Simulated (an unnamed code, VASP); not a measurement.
## One calculation of HgSe, two programs

File INCAR:

```
SYSTEM = HgSe
PREC = Accurate
ENCUT = 520
EDIFF = 1E-6
ISMEAR = -1
SIGMA = 0.01
LREAL = .FALSE.
LASPH = .TRUE.
NELM = 100
ALGO = Normal
ISIF = 2
LWAVE = .FALSE.
LCHARG = .FALSE.
GGA = PE
NBANDS = 16
```

The input KPOINTS:

```
regular mesh
0
G
  8 8 8
  0 0 0
```

Contents of POSCAR:

```
HgSe
1.0
    0.0000000000      3.0360000000      3.0360000000
    3.0360000000      0.0000000000      3.0360000000
    3.0360000000      3.0360000000      0.0000000000
Hg Se
1 1
Direct
    0.0000000000      0.0000000000      0.0000000000
    0.7500000000      0.7500000000      0.7500000000
```

Input for the unnamed code:

```yaml
crystal:
  lattice:
    - [0.0, 3.036, 3.036]
    - [3.036, 0.0, 3.036]
    - [3.036, 3.036, 0.0]
  atoms:
    - { symbol: Hg, position: [0.0, 0.0, 0.0] }
    - { symbol: Se, position: [0.75, 0.75, 0.75] }
kpoints:
  mp_grid: { grid: [8, 8, 8] }
  band_path:
    path:
      - [0.0, 0.0, 0.0]
      - [-0.5, -0.5, 0.0]
      - [-0.375, -0.375, 0.25]
      - [-0.375, 0.0, 0.375]
      - [0.0, 0.0, 0.0]
      - [0.0, 0.0, 0.5]
      - [-0.5, -0.25, 0.25]
      - [-0.5, -0.5, 0.0]
    npoints: 8
scf:
  occupations: { method: fermi_dirac, width: 0.01 }
hamiltonian:
  xc: pbe
  pseudopotentials: { kind: all_electron, lapw: { basis_error: 0.0005 } }
output:
  forces: true
  stress: true
  eigenvalues: true
  populations: true
  dos: { projected: true, de: 0.2, e_range: [-14, 8] }
```

Alike in both runs: task single point; functional PBE; k mesh 8 × 8 × 8; occupations fermi-dirac, width 0.01 eV; no spin polarisation.

```csv
,VASP,unnamed code
version,VASP 6.6.1,unnamed code
potentials or method,"VASP PAW PBE potentials, release 64 (Hg, Se)","all-electron LAPW, scalar-relativistic"
plane-wave cutoff (eV),520,see its input
```

VASP gave:

* pressure (GPa): 5.2

Estimate the unnamed code's values.

pressure (GPa): 4.9.

The unnamed code ran all-electron here, so the differences hold the error of VASP's frozen core and of both bases.

Spin-orbit coupling is left out, which matters for the levels of Hg.
